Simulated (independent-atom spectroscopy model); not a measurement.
Neutron scattering length density of CoCu₂SnSe₄

Material: CoCu₂SnSe₄, density 5.67 g/cm³ (from a cell in the Crystallography Open Database). Computed from tabulated neutron scattering lengths and cross sections; absorption goes as the wavelength, and magnetic scattering is left out.

Wavelength 0.5 Å.

| Quantity | Value |
| --- | --- |
| Scattering length density | 3.08 × 10⁻⁶ Å⁻² |
| Critical q | 0.0124 Å⁻¹ |
| Absorption coefficient | 0.141 cm⁻¹ |
| Incoherent coefficient | 0.0396 cm⁻¹ |
| N × coherent cross section (no crystal structure) | 0.289 cm⁻¹ |
| 1/e length, absorption and incoherent | 55.4 mm |
| X-ray scattering length density at Cu Kα (rₑNΣf₁, Henke) | 40.6 × 10⁻⁶ Å⁻² |
